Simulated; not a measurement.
ZnAg: trigonal deformation path

Level of theory: DFT PBE, scalar-relativistic, plane waves, PAW. Settings: plane waves to 420 eV, k-mesh 16×16×16 (Γ-centred), Gaussian smearing 0.15 eV. No spin polarisation. Energies are free energies at this smearing, counted from the undisturbed cell; pressure is positive in compression.

Zero of the scan (as given, not relaxed at this level; it stands at 2.6 GPa, and it needn't be the usual structure):

```xyz
2
Lattice="3.1560 0.0000 0.0000 0.0000 3.1560 0.0000 0.0000 0.0000 3.1560" Properties=species:S:1:pos:R:3 pbc="T T T"
Zn    1.5780    1.5780    1.5780
Ag    0.0000    0.0000    0.0000
```

At fixed volume and fractional coordinates, lengths along (0.577, 0.577, 0.577) are scaled against those across it; ρ is that ratio over its starting value. The cell is metallic on the mesh throughout. At ρ = 2.000 the cell becomes cubic (Fm-3m), and there the slope of the energy vanishes by symmetry.

```tsv
ρ	ΔE (meV/atom)	pressure (GPa)
0.500	6909.2	172.1
0.600	2633.7	77.8
0.710	883.9	30.7
1.000	0.0	2.6
1.410	229.3	11.1
2.000	423.3	18.4
```

Time and hardware: 6 of the runs behind this (PBE single point; inputs of 2 atoms) took 3.9 to 10 s of wall time each (median 7 s), on one thread (processor not recorded). Launch command: `dft run input.yaml --threads 1 --pin off --max-ram 1228MiB --backend cpu --events-out ev --progress --plain --runs-dir out`. The program was a development build.
